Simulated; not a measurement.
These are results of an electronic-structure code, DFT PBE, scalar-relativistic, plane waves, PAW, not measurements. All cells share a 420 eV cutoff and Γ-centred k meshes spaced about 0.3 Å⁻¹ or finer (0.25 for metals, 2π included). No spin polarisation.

All energies are static (0 K, no zero-point motion).

Compare these two cells of Mg2Ge, each relaxed at this level.

A. Space group Fm-3m (No. 225), cubic, a = 6.422 Å. Around Mg lie 4 Ge at 2.78 Å and 6 Mg at 3.21 Å; Ge is surrounded by 8 Mg at 2.78 Å.

B. Space group P6_3/mmc (No. 194), hexagonal, a = 4.718 Å, c = 6.184 Å. Mg on a site of symmetry -3m has 8 Mg at 3.09–3.13 Å and 6 Ge at 3.13 Å; Mg on a site of symmetry -6m2 has 3 Ge at 2.72 Å, 2 Ge at 3.09 Å and 6 Mg at 3.13 Å; Ge is surrounded by 3 Mg at 2.72 Å and 8 Mg at 3.09–3.13 Å.

Task: Which is lower in energy, and by how much?

Result: A is lower, by 154 meV/atom. A has the anti-fluorite type, space group Fm-3m (No. 225), 22.1 Å³/atom and a gap of 0.17 eV on its mesh; B has the Ni2In type, space group P6_3/mmc (No. 194), 19.9 Å³/atom and no gap. Counting Ge atoms around Mg (those within 1.25 times the shortest such distance or 1.15 times the sum of covalent radii; a plus sign parts nearer from farther groups; the shortest distance is added where it is long for a bond; a slash parts the counts of unlike sites), A has Mg 4 and B has Mg 3+2/6 from 3.1 Å. The lower one is the more open, so pressure narrows the difference. Both come from trial cells of a structure search. A has the structure into which a cell as deposited in COD relaxes.

Kohn–Sham gaps at this level usually fall short of measured ones. Small gaps are read on the mesh alone, and bands can cross between its points. With atoms moved at random, A came back. B had no clear such test and can be a saddle point.

Wall-clock times, where recorded: PBE cell relaxation (4 runs, 3 to 6 atoms), 21 to 82 s each on one thread; PBE phonon run, 4.7 min on 3 threads. They ran on Intel Xeon at 2.5 GHz (Skylake/Cascade Lake). Launch command of the longest: `dft run input.yaml --threads 3 --pin off --max-ram 7680MiB --backend cpu --events-out ev --progress --plain --runs-dir out`. This isn't a like-for-like benchmark. The hosts were shared, so the times are rough. The program was a development build.
